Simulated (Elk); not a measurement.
## Eigenvalues along a path: Na₂Te

```
cell (Å)
  0.0000 3.6570 3.6570
  3.6570 0.0000 3.6570
  3.6570 3.6570 0.0000
atom  nuclear charge  fractional position
  1  11.00  0.2500 0.2500 0.2500
  2  11.00  0.7500 0.7500 0.7500
  3  52.00  0.0000 0.0000 0.0000
```

The cell is entry 1010877 of the Crystallography Open Database, unrelaxed; the entry departs somewhat from later or room-temperature determinations.

Computed with Elk 11.2.3 (with local patches); functional PBE, scalar-relativistic. Settings: a Γ-centred 8×8×8 k mesh, Fermi–Dirac smearing of 0.054 eV, R·Kmax = 7.5, lmax = 8, sphere radii Na 2.42, Te 2.86 bohr, no spin polarisation. Methods: all-electron APW+lo with Dirac cores.

This run: 0.49 electrons a cell added on a uniform background.

Spin–orbit coupling is left out of the bands (the Dirac cores keep it), which matters for the heavy atoms. Elk's basis wasn't converged run by run.

Path points, in fractions of the reciprocal vectors: Γ (0.000, 0.000, 0.000), X (0.500, 0.000, 0.500), U (0.625, 0.250, 0.625), K (0.375, 0.375, 0.750), L (0.500, 0.500, 0.500), W (0.500, 0.250, 0.750). The distance column jumps between branches of the path. Levels in eV from the Fermi level; bands 14 to 27, counted from the lowest band of the run. The gap is zero.

```
# k(1/Å) point b14 b15 b16 b17 b18 b19 b20 b21 b22 b23 b24 b25 b26 b27
0.000 Γ -12.49 -3.33 -3.33 -3.33 -1.51 2.30 2.30 2.30 4.16 4.16 5.28 5.28 5.28 5.61
0.123 - -12.48 -3.52 -3.36 -3.36 -1.25 2.16 2.39 2.39 3.60 4.22 5.38 5.38 5.69 5.84
0.245 - -12.44 -3.90 -3.46 -3.46 -0.69 1.85 2.64 2.64 2.79 4.38 5.67 5.67 6.17 6.45
0.368 - -12.38 -4.28 -3.59 -3.59 -0.16 1.48 2.24 3.01 3.01 4.65 6.16 6.16 6.61 7.28
0.491 - -12.31 -4.59 -3.72 -3.72 -0.02 1.16 2.32 3.48 3.48 5.03 6.79 6.79 7.02 8.25
0.614 - -12.25 -4.82 -3.83 -3.83 -0.24 0.90 2.98 3.99 3.99 5.52 7.18 7.29 7.29 8.44
0.736 - -12.21 -4.96 -3.91 -3.91 -0.47 0.75 3.78 4.48 4.48 6.12 6.75 6.94 6.94 7.67
0.859 X -12.19 -5.01 -3.93 -3.93 -0.56 0.70 4.22 4.72 4.72 6.38 6.66 6.66 6.70 6.98
0.960 - -12.19 -4.98 -4.02 -3.92 -0.47 0.80 4.07 4.45 4.50 6.13 6.71 6.82 6.97 7.51
1.062 - -12.19 -4.90 -4.22 -3.87 -0.23 1.12 3.71 3.95 4.04 5.50 7.17 7.38 7.58 8.12
1.163 U -12.20 -4.77 -4.46 -3.80 0.05 1.52 3.27 3.58 3.58 4.90 7.47 8.00 8.23 8.26
1.689 K -12.20 -4.77 -4.46 -3.80 0.05 1.52 3.27 3.58 3.58 4.90 7.47 8.00 8.23 8.26
1.803 - -12.21 -4.67 -4.57 -3.70 0.40 1.67 2.81 3.13 3.74 4.30 7.36 7.47 8.40 8.79
1.917 - -12.24 -4.77 -4.33 -3.60 0.79 1.34 2.41 2.82 3.77 4.58 6.86 6.91 7.48 9.24
2.031 - -12.28 -4.74 -4.08 -3.50 0.77 1.33 2.12 2.67 3.32 5.57 6.02 6.46 6.84 9.45
2.144 - -12.34 -4.58 -3.83 -3.42 0.27 1.80 1.96 2.70 2.95 4.96 5.81 6.06 7.58 8.35
2.258 - -12.39 -4.29 -3.62 -3.37 -0.26 1.95 2.24 2.67 2.91 4.19 5.57 5.74 7.31 7.82
2.372 - -12.44 -3.90 -3.46 -3.34 -0.80 2.06 2.46 2.46 3.30 3.88 5.38 5.51 6.43 6.72
2.486 - -12.48 -3.52 -3.36 -3.33 -1.28 2.22 2.34 2.37 3.81 4.04 5.29 5.35 5.78 5.83
2.600 Γ -12.49 -3.33 -3.33 -3.33 -1.51 2.30 2.30 2.30 4.16 4.16 5.28 5.28 5.28 5.61
2.724 - -12.48 -3.56 -3.34 -3.34 -1.25 2.22 2.36 2.36 3.89 3.89 5.07 5.72 5.72 5.86
2.848 - -12.44 -4.02 -3.38 -3.38 -0.75 2.08 2.45 2.45 3.60 3.60 4.67 6.54 6.58 6.58
2.972 - -12.38 -4.48 -3.43 -3.43 -0.31 2.06 2.39 2.39 3.73 3.73 4.39 7.50 7.59 7.59
3.096 - -12.32 -4.85 -3.48 -3.48 -0.08 2.18 2.20 2.20 4.25 4.25 4.39 8.03 8.03 8.46
3.220 - -12.28 -5.09 -3.51 -3.51 -0.01 2.06 2.06 2.29 4.76 5.01 5.01 6.98 6.98 7.37
3.344 L -12.26 -5.17 -3.52 -3.52 0.00 2.00 2.00 2.31 5.10 5.88 5.88 5.97 5.97 6.80
3.445 - -12.26 -5.14 -3.62 -3.54 0.14 1.66 2.09 2.60 5.06 5.34 5.65 6.21 6.50 7.16
3.546 - -12.25 -5.07 -3.85 -3.60 0.49 1.24 2.35 2.77 4.71 5.01 5.81 6.32 7.19 7.86
3.648 - -12.23 -4.95 -4.12 -3.70 0.90 0.93 2.69 2.76 4.17 5.05 6.34 6.44 7.94 8.57
3.749 - -12.21 -4.80 -4.35 -3.84 0.68 1.36 2.50 3.00 4.07 5.14 6.55 7.13 8.39 8.67
3.850 - -12.19 -4.64 -4.50 -3.99 0.55 1.80 2.33 2.68 4.70 5.21 6.65 7.34 8.03 9.13
3.951 W -12.19 -4.55 -4.55 -4.08 0.51 2.21 2.27 2.27 5.23 5.23 6.69 6.69 8.54 9.56
4.059 - -12.19 -4.74 -4.34 -4.06 0.27 1.65 2.57 2.93 5.02 5.49 6.66 6.69 8.65 9.29
4.166 - -12.19 -4.89 -4.14 -4.01 -0.14 1.15 3.34 3.56 4.86 5.79 6.60 6.68 8.20 8.51
4.274 - -12.19 -4.98 -3.99 -3.95 -0.45 0.81 4.04 4.20 4.76 6.20 6.53 6.67 7.16 7.62
4.381 X -12.19 -5.01 -3.93 -3.93 -0.56 0.70 4.22 4.72 4.72 6.38 6.66 6.66 6.70 6.98
```

Timing: the Elk run behind this (3 atoms in its input) needed 28 s on one thread of Arm Neoverse V2. The command was `OMP_NUM_THREADS=1 elk`. The host was shared with other jobs.
